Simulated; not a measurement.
# SbAs (R3m): settings compared

The runs below take SbAs through relaxation of cell and atoms, with revPBE+D3(BJ), revPBE+D4.

Everything below comes from runs of the program. Logs are shortened: lines on timing, memory, paths and dates and some standing lists are left out, and cuts for length are marked.

## Step 1: Starting point

Symmetry: R3m, No. 160, trigonal system. Conventional cell: a = 4.065 Å, b = 4.065 Å, c = 11.150 Å, α = 90.00°, β = 90.00°, γ = 120.00°. Sb (site symmetry 3m) is surrounded by 3 As at 2.73 Å. As (site symmetry 3m) has 3 Sb at 2.73 Å as nearest neighbours.

The cell is a database's computed one.

## Step 2: Relaxation of cell and atoms, revPBE+D3(BJ)

Input file input.yaml:

```yaml
crystal:
  lattice:
    - [2.0327141219, 1.1735880455, 3.7165943]
    - [-2.0327141219, 1.1735880455, 3.7165943]
    - [0.0, -2.3471760909, 3.7165943]
  atoms:
    - { symbol: Sb, position: [0.77090159, 0.77090159, 0.77090159] }
    - { symbol: As, position: [0.22910041, 0.22910041, 0.22910041] }
hamiltonian:
  xc: revpbe
  pseudopotentials: { kind: paw }
  dispersion: d3bj
kpoints:
  mp_grid: { grid: [8, 8, 8] }
scf:
  occupations: { method: fermi_dirac, width: 0.05 }
output:
  forces: true
  stress: true
relax:
  f_tol: 0.01
  max_steps: 40
  cell: { stress_tol: 0.05 }
```

Potentials or basis: built-in PAW.

Started as:

```console
dft run input.yaml --threads 2 --pin off --max-ram 5632MiB --backend cpu --events-out ev --progress --plain --runs-dir out
```

Log:

```text
Warning: RAYON_NUM_THREADS=2 ignored (pool sized by the plan → 2); use --threads N
Engine: dft, x86_64-unknown-linux-gnu
Pseudopotentials: kind: paw
Pseudopotential: Sb, paw, valence charge 15, recommended cutoff 420 eV (normal), Sb.paw
Pseudopotential: As, paw, valence charge 15, recommended cutoff 420 eV (normal), As.paw
Functional definition: revPBE
  parameter kappa = 1.245
  parameter beta = 0.06672455060314922
  exchange = pbe_x(kappa = kappa, mu = beta*pi^2/3)
  correlation = pbe_c(beta = beta)
Crystal: 2 atoms, lattice volume = 53.197 Å³
Basis set: ecut = 420 eV, 1027 PW (Γ), exchange–correlation on 60×60×60 points (8 copies of the dense FFT grid, shifted against one another)
Bands: 19, of which v1, the nominal top of the filled ones, is band 15 counted from 1 (14 counted from 0)
Symmetry: 6 space group operations
Space group: R3m (ITA 160), of the structure as read, at distance tolerance 3.8e-5 Å
k-points: 65 of 512 (time reversal used)
Non-local potential: Sb, projectors of the file, l = 0: 2, l = 1: 2, l = 2: 2, l = 3: 2
Non-local potential: As, projectors of the file, l = 0: 2, l = 1: 2, l = 2: 3, l = 3: 1
PAW form: soft (Blöchl's): semilocal exchange-correlation on the pseudo side does not see the compensation charge
PAW frozen core: Sb, regenerated for the run's functional, and the local potential with it (the file was generated under x = pbe(κ = 0.804, μ = 0.2195149727645171), c = pbe(β = 0.06672455060314922))
PAW frozen core: As, regenerated for the run's functional, and the local potential with it (the file was generated under x = pbe(κ = 0.804, μ = 0.2195149727645171), c = pbe(β = 0.06672455060314922))
PAW one-centre angular grid: Sb, 590 points (default); XC on 64 Gauss nodes
PAW one-centre angular grid: As, 590 points (default); XC on 64 Gauss nodes
Initial density: superposition of atomic densities (neutral atoms: chi_scale 0, normalization atom), corrected by the library's trained network
Initial wavefunctions: pseudopotential atomic-orbital guess
Functional: x = revpbe(κ = 1.245, μ = 0.2195149727645171), c = pbe(β = 0.06672455060314922)
SCF iter   1: F=—  HF=-11352.648850 eV  |F-HF|=—  |Δ(HF+E_count)|=         —  Δρ=2.60e-3  dr2=3.61e-3  ethr=1.77e-3  ⟨swp⟩=6.0  Hψ=6244  notcnv=0
preconditioner: auto → Kerker (q_TF=auto, 2.480 Å⁻¹)  [metal: Δε(μ)=0.136 eV  Ē_g=9.244 eV  σ=0.050 eV  W_gap=0.46  n_scr=14 (ndim 8)  ℏωp=16.1 eV  f_vac=0.006  D(μ)=0.19/eV (n_scr^D=0)]
SCF iter   2: F=—  HF=-11352.647475 eV  |F-HF|=—  |Δ(HF+E_count)|=   1.38e-3  Δρ=1.20e-3  dr2=8.29e-4  ethr=1.20e-5  ⟨swp⟩=2.8  Hψ=2883  notcnv=0
SCF iter   3: F=—  HF=-11352.647536 eV  |F-HF|=—  |Δ(HF+E_count)|=   6.13e-5  Δρ=3.85e-4  dr2=7.33e-5  ethr=2.76e-6  ⟨swp⟩=2.8  Hψ=2072  notcnv=0
SCF iter   4: F=—  HF=-11352.647546 eV  |F-HF|=—  |Δ(HF+E_count)|=   9.37e-6  Δρ=1.63e-4  dr2=1.66e-5  ethr=2.44e-7  ⟨swp⟩=2.0  Hψ=2211  notcnv=0
SCF iter   5: F=—  HF=-11352.647552 eV  |F-HF|=—  |Δ(HF+E_count)|=   6.77e-6  Δρ=6.63e-5  dr2=4.18e-6  ethr=5.53e-8  ⟨swp⟩=2.6  Hψ=1890  notcnv=0
SCF iter   6: F=—  HF=-11352.647554 eV  |F-HF|=—  |Δ(HF+E_count)|=   1.91e-6  Δρ=2.38e-5  dr2=5.30e-7  ethr=1.39e-8  ⟨swp⟩=2.0  Hψ=1554  notcnv=0
SCF iter   7: F=-11352.647555 eV  HF=-11352.647555 eV  |F-HF|=6.14e-9  |Δ(HF+E_count)|=   4.78e-7  Δρ=8.07e-6  dr2=4.19e-8  ethr=3.33e-10  ⟨swp⟩=5.0  Hψ=4222  notcnv=0
SCF 1 converged in 7 iterations: F = -11352.647555 eV  dr2 = 4.19e-8
relax step   1: F+E_penalty+E_count = -11352.64755471 eV  Δ(F+E_penalty+E_count) = +0.000e0 eV  max|allowed force component| = 1.855e-1 eV/Å  Δτ_max = 0.0000 Å  P = -2.946 GPa  Ω = 53.197 Å³  (7 SCF iters, dr2 threshold 1.00e-7 eV, accepted)
Crystal: 2 atoms, lattice volume = 47.333 Å³
Basis set: ecut = 420 eV, 929 PW (Γ), exchange–correlation on 60×60×60 points (8 copies of the dense FFT grid, shifted against one another)
Initial density: handed on by an earlier stage of this run
Initial wavefunctions: those handed on with the density
iter 1 solved again at ethr=3.33e-5 eV; its pass at ethr=3.10e-3 eV (dr2=9.98e-3 eV) is discarded
SCF iter   1: F=—  HF=-11352.702783 eV  |F-HF|=—  |Δ(HF+E_count)|=         —  Δρ=5.71e-3  dr2=9.95e-3  ethr=3.33e-5  ⟨swp⟩=2.0  Hψ=7587  notcnv=0
preconditioner: auto → Kerker (q_TF=auto, 2.529 Å⁻¹)  [metal: Δε(μ)=0.028 eV  Ē_g=9.716 eV  σ=0.050 eV  W_gap=0.14  n_scr=14 (ndim 8)  ℏωp=17.1 eV  f_vac=0.000  D(μ)=0.49/eV (n_scr^D=0)]
SCF iter   2: F=—  HF=-11352.702022 eV  |F-HF|=—  |Δ(HF+E_count)|=   7.60e-4  Δρ=3.42e-3  dr2=3.66e-3  ethr=3.32e-5  ⟨swp⟩=1.1  Hψ=1245  notcnv=0
SCF iter   3: F=—  HF=-11352.702052 eV  |F-HF|=—  |Δ(HF+E_count)|=   2.95e-5  Δρ=4.34e-4  dr2=9.94e-5  ethr=1.22e-5  ⟨swp⟩=3.0  Hψ=2458  notcnv=0
SCF iter   4: F=—  HF=-11352.702087 eV  |F-HF|=—  |Δ(HF+E_count)|=   3.55e-5  Δρ=2.09e-4  dr2=2.69e-5  ethr=3.31e-7  ⟨swp⟩=2.0  Hψ=2209  notcnv=0
SCF iter   5: F=—  HF=-11352.702096 eV  |F-HF|=—  |Δ(HF+E_count)|=   8.43e-6  Δρ=7.30e-5  dr2=4.09e-6  ethr=8.97e-8  ⟨swp⟩=2.0  Hψ=2212  notcnv=0
SCF iter   6: F=—  HF=-11352.702099 eV  |F-HF|=—  |Δ(HF+E_count)|=   3.54e-6  Δρ=3.00e-5  dr2=6.48e-7  ethr=1.36e-8  ⟨swp⟩=2.0  Hψ=1562  notcnv=0
SCF iter   7: F=-11352.702100 eV  HF=-11352.702100 eV  |F-HF|=1.31e-8  |Δ(HF+E_count)|=   3.92e-7  Δρ=8.88e-6  dr2=5.19e-8  ethr=6.67e-10  ⟨swp⟩=5.0  Hψ=4153  notcnv=0
SCF 2 converged in 7 iterations: F = -11352.702100 eV  dr2 = 5.19e-8
relax step   2: F+E_penalty+E_count = -11352.70209968 eV  Δ(F+E_penalty+E_count) = -5.454e-2 eV  max|allowed force component| = 7.847e-2 eV/Å  Δτ_max = 0.0894 Å  P = +1.361 GPa  Ω = 47.333 Å³  energy of the carried Pulay correction = +1.089e-3 eV  (7 SCF iters, dr2 threshold 2.00e-7 eV, accepted)
Crystal: 2 atoms, lattice volume = 48.494 Å³
Basis set: ecut = 420 eV, 941 PW (Γ), exchange–correlation on 60×60×60 points (8 copies of the dense FFT grid, shifted against one another)
iter 1 solved again at ethr=1.98e-6 eV; its pass at ethr=3.10e-3 eV (dr2=5.94e-4 eV) is discarded
SCF iter   1: F=—  HF=-11352.717019 eV  |F-HF|=—  |Δ(HF+E_count)|=         —  Δρ=1.28e-3  dr2=6.35e-4  ethr=1.98e-6  ⟨swp⟩=2.0  Hψ=8510  notcnv=0
preconditioner: auto → none  [insulator: Δε(μ)=0.437 eV  Ē_g=9.618 eV  σ=0.050 eV  W_gap=0.61  n_scr=14 (ndim 8)  ℏωp=16.9 eV  f_vac=0.001  D(μ)=0.55/eV (n_scr^D=0)  ε∞_Penn≈4.1]
SCF iter   2: F=—  HF=-11352.717003 eV  |F-HF|=—  |Δ(HF+E_count)|=   1.61e-5  Δρ=6.13e-4  dr2=1.26e-4  ethr=1.98e-6  ⟨swp⟩=2.0  Hψ=1432  notcnv=0
[... 29 lines left out ...]
Crystal: 2 atoms, lattice volume = 48.369 Å³
iter 1 solved again at ethr=3.03e-6 eV; its pass at ethr=3.10e-3 eV (dr2=9.08e-4 eV) is discarded
SCF iter   1: F=—  HF=-11352.719753 eV  |F-HF|=—  |Δ(HF+E_count)|=         —  Δρ=1.63e-3  dr2=8.65e-4  ethr=3.03e-6  ⟨swp⟩=2.0  Hψ=7464  notcnv=0
preconditioner: auto → Kerker (q_TF=auto, 2.520 Å⁻¹)  [metal: Δε(μ)=0.049 eV  Ē_g=9.626 eV  σ=0.050 eV  W_gap=0.24  n_scr=14 (ndim 8)  ℏωp=16.9 eV  f_vac=0.000  D(μ)=0.34/eV (n_scr^D=0)]
SCF iter   2: F=—  HF=-11352.719714 eV  |F-HF|=—  |Δ(HF+E_count)|=   3.89e-5  Δρ=1.01e-3  dr2=3.80e-4  ethr=2.88e-6  ⟨swp⟩=1.0  Hψ=1235  notcnv=0
SCF iter   3: F=—  HF=-11352.719684 eV  |F-HF|=—  |Δ(HF+E_count)|=   2.94e-5  Δρ=1.35e-4  dr2=1.24e-5  ethr=1.27e-6  ⟨swp⟩=2.0  Hψ=1496  notcnv=0
SCF iter   4: F=—  HF=-11352.719688 eV  |F-HF|=—  |Δ(HF+E_count)|=   3.24e-6  Δρ=6.66e-5  dr2=2.66e-6  ethr=4.14e-8  ⟨swp⟩=2.0  Hψ=2211  notcnv=0
SCF iter   5: F=—  HF=-11352.719687 eV  |F-HF|=—  |Δ(HF+E_count)|=   4.75e-7  Δρ=2.37e-5  dr2=3.74e-7  ethr=8.86e-9  ⟨swp⟩=2.0  Hψ=2213  notcnv=0
SCF iter   6: F=—  HF=-11352.719687 eV  |F-HF|=—  |Δ(HF+E_count)|=   3.57e-7  Δρ=9.32e-6  dr2=4.51e-8  ethr=1.25e-9  ⟨swp⟩=2.0  Hψ=1563  notcnv=0
SCF iter   7: F=—  HF=-11352.719688 eV  |F-HF|=—  |Δ(HF+E_count)|=   6.78e-8  Δρ=2.26e-6  dr2=2.48e-9  ethr=1.50e-10  ⟨swp⟩=2.4  Hψ=2227  notcnv=0
SCF iter   8: F=—  HF=-11352.719688 eV  |F-HF|=—  |Δ(HF+E_count)|=   2.87e-9  Δρ=7.94e-7  dr2=3.42e-10  ethr=8.25e-12  ⟨swp⟩=2.0  Hψ=2214  notcnv=0
SCF iter   9: F=—  HF=-11352.719688 eV  |F-HF|=—  |Δ(HF+E_count)|=  2.84e-10  Δρ=2.30e-7  dr2=4.28e-11  ethr=1.14e-12  ⟨swp⟩=2.0  Hψ=1758  notcnv=0
SCF iter  10: F=-11352.719688 eV  HF=-11352.719688 eV  |F-HF|=1.82e-12  |Δ(HF+E_count)|=  1.82e-11  Δρ=9.46e-8  dr2=7.44e-12  ethr=1.00e-12  ⟨swp⟩=6.0  Hψ=5653  notcnv=0
SCF 6 converged in 10 iterations: F = -11352.719688 eV  dr2 = 7.44e-12
relax step   6: F+E_penalty+E_count = -11352.71968753 eV  Δ(F+E_penalty+E_count) = -5.447e-5 eV  max|allowed force component| = 8.893e-4 eV/Å  Δτ_max = 0.0013 Å  P = -0.019 GPa  Ω = 48.369 Å³  energy of the carried Pulay correction = +8.876e-4 eV  (10 SCF iters, accepted)
Crystal: 2 atoms, lattice volume = 48.359 Å³
iter 1 solved again at ethr=4.55e-9 eV; its pass at ethr=3.10e-3 eV (dr2=1.36e-6 eV) is discarded
SCF iter   1: F=—  HF=-11352.719708 eV  |F-HF|=—  |Δ(HF+E_count)|=         —  Δρ=5.38e-5  dr2=1.26e-6  ethr=4.55e-9  ⟨swp⟩=3.0  Hψ=8075  notcnv=0
preconditioner: auto → Kerker (q_TF=auto, 2.520 Å⁻¹)  [metal: Δε(μ)=0.044 eV  Ē_g=9.626 eV  σ=0.050 eV  W_gap=0.21  n_scr=14 (ndim 8)  ℏωp=16.9 eV  f_vac=0.000  D(μ)=0.35/eV (n_scr^D=0)]
SCF iter   2: F=—  HF=-11352.719707 eV  |F-HF|=—  |Δ(HF+E_count)|=   9.15e-7  Δρ=3.52e-5  dr2=6.34e-7  ethr=4.19e-9  ⟨swp⟩=1.0  Hψ=1235  notcnv=0
SCF iter   3: F=—  HF=-11352.719707 eV  |F-HF|=—  |Δ(HF+E_count)|=   3.83e-8  Δρ=5.62e-6  dr2=1.98e-8  ethr=2.11e-9  ⟨swp⟩=2.0  Hψ=1562  notcnv=0
SCF iter   4: F=-11352.719707 eV  HF=-11352.719707 eV  |F-HF|=2.09e-10  |Δ(HF+E_count)|=   4.88e-9  Δρ=2.70e-6  dr2=3.30e-9  ethr=2.31e-11  ⟨swp⟩=5.0  Hψ=5396  notcnv=0
SCF 7 converged in 4 iterations: F = -11352.719707 eV  dr2 = 3.30e-9
relax step   7: F+E_penalty+E_count = -11352.71970684 eV  Δ(F+E_penalty+E_count) = -1.931e-5 eV  max|allowed force component| = 2.017e-3 eV/Å  Δτ_max = 0.0001 Å  P = +0.008 GPa  Ω = 48.359 Å³  energy of the carried Pulay correction = +8.896e-4 eV  (4 SCF iters, dr2 threshold 6.92e-9 eV, accepted)
Initial wavefunctions: pseudopotential atomic-orbital guess (no wavefunctions were taken with the density)
iter 1 solved again at ethr=1.99e-7 eV; its pass at ethr=3.10e-3 eV (dr2=5.97e-5 eV) is discarded
SCF iter   1: F=—  HF=-11352.718854 eV  |F-HF|=—  |Δ(HF+E_count)|=         —  Δρ=8.19e-5  dr2=4.23e-7  ethr=1.99e-7  ⟨swp⟩=2.9  Hψ=9077  notcnv=0
SCF iter   2: F=—  HF=-11352.718854 eV  |F-HF|=—  |Δ(HF+E_count)|=   2.22e-7  Δρ=4.61e-5  dr2=2.02e-7  ethr=1.41e-9  ⟨swp⟩=2.0  Hψ=2211  notcnv=0
SCF iter   3: F=—  HF=-11352.718854 eV  |F-HF|=—  |Δ(HF+E_count)|=   4.49e-7  Δρ=1.46e-5  dr2=2.28e-8  ethr=6.72e-10  ⟨swp⟩=2.0  Hψ=1563  notcnv=0
SCF iter   4: F=—  HF=-11352.718855 eV  |F-HF|=—  |Δ(HF+E_count)|=   4.12e-8  Δρ=2.19e-6  dr2=1.27e-9  ethr=7.59e-11  ⟨swp⟩=2.0  Hψ=2213  notcnv=0
SCF iter   5: F=—  HF=-11352.718855 eV  |F-HF|=—  |Δ(HF+E_count)|=  1.71e-10  Δρ=3.11e-7  dr2=7.86e-11  ethr=4.24e-12  ⟨swp⟩=2.0  Hψ=2038  notcnv=0
SCF iter   6: F=-11352.718855 eV  HF=-11352.718855 eV  |F-HF|=7.28e-12  |Δ(HF+E_count)|=  2.91e-11  Δρ=1.00e-7  dr2=8.12e-12  ethr=1.00e-12  ⟨swp⟩=6.0  Hψ=5145  notcnv=0
SCF 8 converged in 6 iterations: F = -11352.718855 eV  dr2 = 8.12e-12
relax step   8: F+E_penalty+E_count = -11352.71885453 eV  Δ(F+E_penalty+E_count) = +8.523e-4 eV  max|allowed force component| = 2.004e-3 eV/Å  Δτ_max = 0.0000 Å  P = +0.007 GPa  Ω = 48.359 Å³  stress off target by 1.70e-2 GPa  SCF on the basis re-selected at this cell (its energy is not comparable with the rows above)  (6 SCF iters)
basis re-selected at this cell: Δ(F+E_penalty+E_count) = +8.523e-4 eV, ΔP = -0.002 GPa vs the last step (what re-selecting the basis moved, of the pressure what is left beyond the Pulay correction that the steps carried, after the strain that the cell walked since its last selection, with what the two solves' SCF thresholds leave and, on support functions, any second-order correction that the steps lacked; it is no measure of the basis error at this ecutwfc). This SCF's stress stands 1.70e-2 GPa from its target on what of the cell is left free (relax.cell.stress_tol is 5.00e-2 GPa) and its largest allowed force component is 2.00e-3 eV/Å (relax.f_tol is 1.00e-2 eV/Å): within both
SCF converged after 6 iterations
Free energy (F): -11352.718855 eV
Harris-Foulkes:  -11352.718855 eV  (|F-HF|=7.28e-12)
Internal energy: -11352.715919 eV  (E = F + TS)
E sigma→0 (E₀):  -11352.717387 eV
Entropy (-TS):   -0.002935 eV (-1.468 meV/atom)
Fermi energy:    11.555274 eV
--- Per-component energies (eV) ---
  E_band       = -372.731006
  E_kinetic    = 310.333773
  E_local      = -3155.826722  (includes V_loc(G=0)·N_el)
  E_nonlocal   = -309.923308
  E_hartree    = 1609.205894
  E_xc         = -218.468161
  E_vxc        = -176.152680  (∫ρ·V_xc dr)
  E_paw        = -6419.974769  (= ΣΔE_a)
  E_vpaw       = -259.573792  (= ΣTr[D̂ρ^β])
  E_aug_tail   = 0.000006  (compensation charges beyond the density's cutoff)
  E_ewald      = -3166.062968
  E_disp       = -1.824437  (pairwise vdW)
  E_core_change = -0.175226  (= ΣΔE_core)
  E_smearing   = -0.002935  (= −TS)
  E_closure    = 0.000000  (closes the sum)
  Σ components = -11352.718855   (vs F -11352.718855, Δ=0.00e0)
--- Forces (eV/Å), atoms counted from 1 ---
  atom   1  Sb    -0.00000000     0.00000000     0.00200402
  atom   2  As     0.00000000    -0.00000000    -0.00200399
  max |Σ_I F_I| component: 2.53e-8 eV/Å
--- Stress (GPa, compression-positive) ---
        0.016974       0.000000      -0.000000
        0.000000       0.016974      -0.000000
        0.000000      -0.000000      -0.014310
  P = ⅓ Tr σ = 0.0065 GPa (0.065 kbar)
--- Relaxed structure (7 steps of the walk, 6 accepted, 1 SCFs on fresh bases) ---
  F+E_penalty+E_count = -11352.71885453 eV   max|allowed force component| = 2.004e-3 eV/Å   (the final SCF, on the basis selected at the relaxed cell)
  cell:  # Å, volume = 48.3589 Å³
    - [2.015846034301006, 1.1638492505639308, 3.435349925307883]
    - [-2.015846034301006, 1.1638492505639308, 3.435349925307883]
    - [2.3038480484022826e-34, -2.3276985010816453, 3.435349925323541]
  atoms:
    - { symbol: Sb, position: [0.7643485419169525, 0.7643485419169525, 0.7643485419169523] }
    - { symbol: As, position: [0.23565345808304786, 0.23565345808304786, 0.2356534580830479] }
```

Run time: 37 s. Hardware: 2 threads of Intel Xeon at 2.50GHz (Skylake/Cascade Lake), shared host; peak memory 0.44 GiB.

What came out:

| Quantity | Value |
| --- | --- |
| Free energy | -11352.7189 eV |
| Relaxed volume | 24.18 Å³/atom |
| Relaxed cell | a = 4.150 Å, b = 4.150 Å, c = 4.150 Å, α = 58.13°, β = 58.13°, γ = 58.13° |
| Space group after relaxing (to 0.05 Å) | R3m (No. 160) |
| Energy gained by relaxing | 35.6 meV/atom |
| Ionic steps | 7 |
| Pressure after relaxing | 0.0 GPa |

Forces on the atoms (eV/Å):
```
Sb   0.000  0.000  0.002
As   0.000  0.000 -0.002
```

Step by step:
| step | energy change (eV) | largest force (eV/Å) | volume (Å³) |
| --- | --- | --- | --- |
| 1 | 0.0000 | 0.1855 | 53.20 |
| 2 | -0.0545 | 0.0785 | 47.33 |
| 3 | -0.0695 | 0.0076 | 48.49 |
| 4 | -0.0721 | 0.0095 | 48.34 |
| 5 | -0.0721 | 0.0009 | 48.37 |
| 6 | -0.0722 | 0.0020 | 48.36 |
| 7 | -0.0713 | 0.0020 | 48.36 |

Final structure:
```cif
data_structure
_symmetry_space_group_name_H-M 'P 1'
_symmetry_Int_Tables_number 1
_cell_length_a 4.1497
_cell_length_b 4.1497
_cell_length_c 4.1497
_cell_angle_alpha 58.128
_cell_angle_beta 58.128
_cell_angle_gamma 58.128
_cell_volume 48.36
loop_
_atom_site_label
_atom_site_type_symbol
_atom_site_fract_x
_atom_site_fract_y
_atom_site_fract_z
_atom_site_occupancy
Sb1 Sb 0.76435 0.76435 0.76435 1
As1 As 0.23565 0.23565 0.23565 1
```

Caveat: the plane-wave basis is chosen anew once the cell has moved, so the energies of steps on either side of that aren't comparable; the PAW data sets come from PBE, with cores solved anew for the run's functional, which leaves a small shift of forces and pressure. Spin-orbit coupling is left out, which matters for the levels of Sb.

(Part 1 of 2 ends here.)
